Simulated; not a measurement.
**KH₂SNO₃: N-14 nuclear quadrupole resonance**

Cell: a computed structure from the Materials Project (it need not be an observed phase), atoms as given.

```cif
data_KH2SNO3
_symmetry_space_group_name_H-M 'Pbcm'
_symmetry_Int_Tables_number 57
_cell_length_a 6.0309
_cell_length_b 8.4847
_cell_length_c 8.3408
_cell_angle_alpha 90.000
_cell_angle_beta 90.000
_cell_angle_gamma 90.000
loop_
_atom_site_label
_atom_site_type_symbol
_atom_site_symmetry_multiplicity
_atom_site_Wyckoff_symbol
_atom_site_fract_x
_atom_site_fract_y
_atom_site_fract_z
K K 4 c 0.6649 0.7500 0.0000
H H 8 e 0.2412 0.6220 0.1499
S S 4 d 0.1779 0.8615 0.2500
N N 4 d 0.2937 0.6821 0.2500
O21 O 4 d 0.9342 0.8454 0.2500
O25 O 8 e 0.2621 0.9340 0.3978
```

One atom of each set is listed.

Computed with an electronic-structure code: DFT, r2SCAN, plane waves and PAW, scalar-relativistic, 500 eV cutoff, Γ-centred 4×3×3 k-points, Fermi–Dirac smearing 0.02 eV.

N-14: I = 1, Q = 20.44 mb (year-2017 value). Static lattice, zero field.

(1) The simulated lines lie at 0.757, 2.82, 3.58 MHz. What are |C_Q|, η and |V_zz| at N?

## Answers

(1) For I = 1 the lines are ν± = (3/4)|C_Q|(1 ± η/3) and ν₀ = |C_Q|η/2. Here |C_Q| = 4.27 MHz, η = 0.36 and |V_zz| = 8.63 × 10²¹ V/m². The calculation gives V_zz negative; the lines don't show the sign. The site has 2 H at 1.03 Å, 1 S at 1.68 Å; also 2 K at 3.11 Å.

At N V_zz stands upright on the plane through its three neighbours (within 7°).

The largest force is 0.5 eV/Å, so the atoms aren't at the calculated equilibrium and relaxing them would move these values.

Run time: the run behind this (32 atoms in its input) needed 60 s (wall time) on one thread of Intel Xeon 6975P-C (Granite Rapids). Launch command: `dft run input.yaml --threads 1 --pin off --max-ram 2560MiB --backend cpu --events-out ev --progress --plain --runs-dir out`. The host was shared, so the time is rough. The program was a development build.
